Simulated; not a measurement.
Relaxing CsHg2

Method: DFT PBE, scalar-relativistic, plane waves, PAW.

The start is a database structure of CsHg2, space group Imma (No. 74).

The final relaxation ran on this input, with the default PAW datasets:

```yaml
crystal:
  lattice:
    - [-2.8192897823, 4.5410355948, 4.9203046589]
    - [2.8192897823, -4.5410355948, 4.9203046589]
    - [2.8192897823, 4.5410355948, -4.9203046589]
  atoms:
    - { symbol: Cs, position: [0.3029049247, 0.5529049247, 0.75] }
    - { symbol: Cs, position: [0.6970950753, 0.4470950753, 0.25] }
    - { symbol: Hg, position: [0.8994930447, 0.8296778063, 0.0698152384] }
    - { symbol: Hg, position: [0.1005069553, 0.1703221937, 0.9301847616] }
    - { symbol: Hg, position: [0.2598625678, 0.8296778063, 0.4301847616] }
    - { symbol: Hg, position: [0.7401374322, 0.1703221937, 0.5698152384] }
basis:
  ecutwfc: 420
kpoints:
  mp_grid: { grid: [8, 8, 8] }
hamiltonian:
  xc: pbe
scf:
  occupations: { method: gaussian, width: 0.1 }
output:
  forces: true
  stress: true
  eigenvalues: true
  write_density: true
  write_potential: true
  elf: true
  volumetric_format: npy
relax:
  adjacent_minimum: "off"
  f_tol: 0.01
  max_steps: 80
  cell: { stress_tol: 0.05 }
```

Launched as:

```bash
dft run input.yaml --threads 1 --pin off --max-ram 2560MiB --backend cpu --events-out ev --progress --plain --runs-dir out
```

Time: 5.2 min on 1 thread of Intel(R) Xeon(R) Platinum 8259CL CPU @ 2.50GHz (Skylake/Cascade Lake), on a shared host, peak memory 1.2 GiB.

The program printed at the end:

```
SCF converged after 5 iterations
Free energy (F): -66597.001220 eV
Harris-Foulkes:  -66597.001220 eV  (|F-HF|=1.46e-11)
Internal energy: -66596.979729 eV  (E = F + TS)
E sigma→0 (E₀):  -66596.990475 eV
Entropy (-TS):   -0.021491 eV (-3.582 meV/atom)
Fermi energy:    7.907627 eV
--- Per-component energies (eV) ---
  E_band       = -2197.321517
  E_kinetic    = 2703.042468
  E_local      = -15843.042308  (includes V_loc(G=0)·N_el)
  E_nonlocal   = 348.640414
  E_hartree    = 6855.980521
  E_xc         = -1230.305031
  E_vxc        = -1301.428911  (∫ρ·V_xc dr)
  E_paw        = -49914.399436  (= ΣΔE_a)
  E_vpaw       = -1816.497865  (= ΣTr[D̂ρ^β])
  E_aug_tail   = 0.003714  (compensation charges beyond the density's cutoff)
  E_ewald      = -9516.900071
  E_smearing   = -0.021491  (= −TS)
  E_closure    = 0.000000  (closes the sum)
  Σ components = -66597.001220   (vs F -66597.001220, Δ=0.00e0)
--- Forces (eV/Å), atoms counted from 1 ---
  atom   1  Cs     0.00000000     0.00000000     0.00076900
  atom   2  Cs     0.00000000     0.00000000    -0.00076900
  atom   3  Hg     0.00000000     0.00097432     0.00072392
  atom   4  Hg     0.00000000    -0.00097432    -0.00072392
  atom   5  Hg     0.00000000    -0.00097432     0.00072392
  atom   6  Hg     0.00000000     0.00097432    -0.00072392
  max |Σ_I F_I| component: 2.79e-17 eV/Å
--- Stress (GPa, compression-positive) ---
       -0.024585       0.000000       0.000000
        0.000000      -0.027429       0.000000
        0.000000       0.000000      -0.004005
  P = ⅓ Tr σ = -0.0187 GPa (-0.187 kbar)
--- Relaxed structure (1 steps of the walk, 1 accepted, 1 SCFs on fresh bases) ---
  F+E_penalty+E_count = -66597.00122022 eV   max|allowed force component| = 9.743e-4 eV/Å   (the final SCF, on the basis selected at the relaxed cell)
  cell:  # Å, volume = 251.9687 Å³
    - [-2.819290, 4.541036, 4.920305]
    - [2.819290, -4.541036, 4.920305]
    - [2.819290, 4.541036, -4.920305]
  atoms:
    - { symbol: Cs, position: [0.302905, 0.552905, 0.750000] }
    - { symbol: Cs, position: [0.697095, 0.447095, 0.250000] }
    - { symbol: Hg, position: [0.899493, 0.829678, 0.069815] }
    - { symbol: Hg, position: [0.100507, 0.170322, 0.930185] }
    - { symbol: Hg, position: [0.259863, 0.829678, 0.430185] }
    - { symbol: Hg, position: [0.740137, 0.170322, 0.569815] }
```

Total energies depend on the potentials used, so only differences within one code and one set of settings carry meaning.

The result has space group Imma (No. 74). Cs has 12 Hg at 3.93–4.21 Å and 4 Cs at 4.66–4.80 Å; Hg is coordinated by 3 Hg at 3.23–3.27 Å and 1 Hg at 3.58 Å (next Cs at 3.93 Å).

Against the elements it lies at -0.28 eV/atom. The zero of energy is the elements' standard structures at the same level; no fitted shifts are applied.

For metals, differences of a few meV/atom aren't resolved. Spin–orbit coupling is left out.

A structure relaxed within its symmetry needn't be a true minimum.